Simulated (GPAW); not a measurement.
Crystal: SrFeO3.

```
Sr Fe O
1.0
     3.82881    0.00000    0.00000
     0.00000    3.82881    0.00000
     0.00000    0.00000    3.82881
Sr Fe O
1 1 3
Direct
  0.00000 0.00000 0.00000
  0.50000 0.50000 0.50000
  0.50000 0.50000 0.00000
  0.50000 0.00000 0.50000
  0.00000 0.50000 0.50000
```

The cell is a database's computed one.

Base run:

| Item | Value |
| --- | --- |
| Program | GPAW 26.7.0 |
| Functional | PBEsol |
| Potentials or basis | PAW data sets generated in the run's folder for this functional |
| Cutoff | 800 eV |
| Basis | pw |
| k mesh | 6 × 6 × 6 |
| Occupations | fermi-dirac, width 0.05 eV |
| Spin | collinear spin, ferromagnetic start |
| Starting moments | [0.0, 3.0, 0.0, 0.0, 0.0] μB |

Its results: pressure -3.6 GPa; net moment 3.36 μB per cell; site moments Sr +0.01; Fe +2.75; O +0.11 μB.

Task: After a change of settings the same cell gave: pressure 1.3 GPa; net moment 4.01 μB per cell; site moments Sr +0.01; Fe +3.45; O +0.10 μB. Which change was it?
A. functional from PBEsol to LDA; k mesh from 6 × 6 × 6 to 5 × 5 × 5
B. hubbard terms from none to Fe d U = 8 eV
C. hubbard terms from none to Fe d U = 2 eV
D. k mesh from 6 × 6 × 6 to 5 × 5 × 5

Result: C.

Caveats: a cell with one magnetic atom can't hold antiferromagnetic order, which such compounds often take.

Not every run made on this cell is shown here.

Wall-clock times with 5 atoms in the input: PBEsol single point, 39 s; PBEsol+U single point (4 runs), 38 to 42 s each; LDA band structure, 2.4 min; PBEsol band structure, 6 min; PBEsol+U band structure (6 runs), 5.6 to 6.3 min each. They ran on one thread of Arm Neoverse V2 or Intel Xeon at 2.5 GHz (Skylake/Cascade Lake). The times give a sense of scale, and aren't a controlled comparison. The hosts were shared, so the times are rough.
